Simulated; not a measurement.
Relaxed bulk PtSe2, space group P-3m1 (No. 164):

```xyz
3
Lattice="-1.8802 -3.2565 0.0000 -1.8802 3.2565 0.0000 0.0000 0.0000 -4.8632" Properties=species:S:1:pos:R:3 pbc="T T T"
Pt    0.0000    0.0000    0.0000
Se   -1.8802    1.0855   -1.2682
Se   -1.8802   -1.0855   -3.5950
```

Computed with an electronic-structure code, DFT PBEsol, scalar-relativistic, plane waves, PAW. Cutoff 420 eV, k spacing 0.19 to 0.25 Å⁻¹, dipole correction; no spin polarisation.

Slabs with different planes and terminations (top/bottom plane) are cut from it in 1×1 cells and relaxed. Each holds whole formula units counted by Pt and an excess Δn of Se (negative: a deficit); ΔE is its energy over those formula units in the bulk and the excess in the standard state of Se. The formation energy of PtSe2 is -1.234 eV a formula unit (uncorrected), so Δμ(Se) runs from -0.617 eV to 0 if no other compound intervenes.

```csv
slab,A (Å²),Δn(Se),ΔE (eV)
"(001) Se/Se, Pt3Se6",12.25,0,0.163
"(001) Pt/Pt, Pt3Se4",12.25,-2.00,3.938
```

(1) Work out each slab's surface energy at the Se-rich and Se-poor ends.

(2) Does the lowest surface change with the conditions?

Only the planes named were cut, so another facet can lie lower still. Reconstructions in larger cells weren't sought.

Results:

(1) γ = [ΔE − Δn·Δμ(Se)]/(2A) × 16.02 J/m² per eV/Å², the mean of both faces:

```csv
slab,Se-rich (J/m²),Se-poor (J/m²)
"(001) Se/Se, Pt3Se6",0.11,0.11
"(001) Pt/Pt, Pt3Se4",2.57,1.77
```

(2) No: among these slabs (001) Se/Se, Pt3Se6 is lowest at both ends, and since each γ is a straight line in Δμ, throughout the range.

Run times: 8 of the runs behind this took 1.6 s to 3.7 min of wall time each (median 34 s), on 1 to 4 threads of Arm Neoverse V2 or Intel Xeon at 2.7 GHz (where recorded). Among them: PBEsol single point (3 runs, 3 to 9 atoms), 6.7 to 39 s each on one thread; PBEsol relaxation (2 runs, 7 to 9 atoms), 2 to 3.7 min each on one thread. The times give a sense of scale, and aren't a controlled comparison. Some hosts were shared with other jobs. The program was a development build.
